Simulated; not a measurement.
**Calculated 113In nuclear quadrupole resonance for Na2In2GeSe6**

Cell: a measured structure from the Crystallography Open Database (COD), taken as it stands.

Space group Cc (No. 9); a = 12.7070, b = 8.1157, c = 12.7600 Å, β = 108.70°.

| site | Wyckoff | site symmetry | x | y | z |
| --- | --- | --- | --- | --- | --- |
| Na1 | 4a | 1 | 0.2596 | 0.0736 | 0.4909 |
| Na3 | 4a | 1 | 0.5423 | 0.1830 | 0.3308 |
| In5 | 4a | 1 | 0.9109 | 0.0663 | 0.4877 |
| In7 | 4a | 1 | 0.7270 | 0.0767 | 0.6827 |
| Ge | 4a | 1 | 0.4719 | 0.2756 | 0.7383 |
| Se11 | 4a | 1 | 0.0516 | 0.0060 | 0.6840 |
| Se13 | 4a | 1 | 0.5468 | 0.7582 | 0.4303 |
| Se15 | 4a | 1 | 0.3474 | 0.3047 | 0.3695 |
| Se17 | 4a | 1 | 0.7449 | 0.2238 | 0.5120 |
| Se19 | 4a | 1 | 0.5144 | 0.0412 | 0.6499 |
| Se21 | 4a | 1 | 0.2779 | 0.2656 | 0.6922 |

One atom of each set is listed; the run and its k-mesh use a cell of 22 atoms with edges of 7.54, 7.54, 12.76 Å.

All values are calculated (DFT, PBE, plane waves and PAW, scalar-relativistic, 420 eV cutoff, Γ-centred 4×4×3 k-points, Fermi–Dirac smearing 0.02 eV), not measured.

113In: I = 9/2, Q = 761.0 mb (year-2017 value). Static lattice, zero field.

Task: Predict the zero-field 113In lines of each site.

Result: For I = 9/2 and η = 0 the lines are |C_Q|/24 times 1, 2, 3 and 4; η shifts the lowest up most. At large η the states mix, and weaker lines appear at sums of the main ones; lines under 5 % of the strongest are left out.

| site | atoms | V_zz (10²¹ V/m²) | C_Q (MHz) | η | line frequencies (MHz) |
| --- | --- | --- | --- | --- | --- |
| In5 | 2 | 5.59 | 103 | 0.14 | 4.96, 8.39, 12.8, 17.1 |
| In7 | 2 | 5.52 | 102 | 0.82 | 9.23, 11.1, 13.4, 16.0, 20.3 |

Task: And for ¹¹⁵In (I = 9/2, Q = 772.0 mb) on In5?

Result: C_Q scales with Q to 104 MHz, with lines at 5.03, 8.51, 13.0, 17.4 MHz.

The largest force is 0.4 eV/Å, so the atoms aren't at the calculated equilibrium and relaxing them would move these values. Without spin–orbit coupling (the program notes it for In) the gradients can shift by some per cent, and by up to a factor of two, as the program warns.

Hardware: 4 threads of AMD EPYC 9R45 96-Core Processor (Zen 5) (x86_64; 48 cores open to the job, memory cap 8.0 GiB, no GPU), a shared host with a load of 0.6 a core. Wall time 37 s, CPU time 2.3 min, peak memory 3.2 GiB.
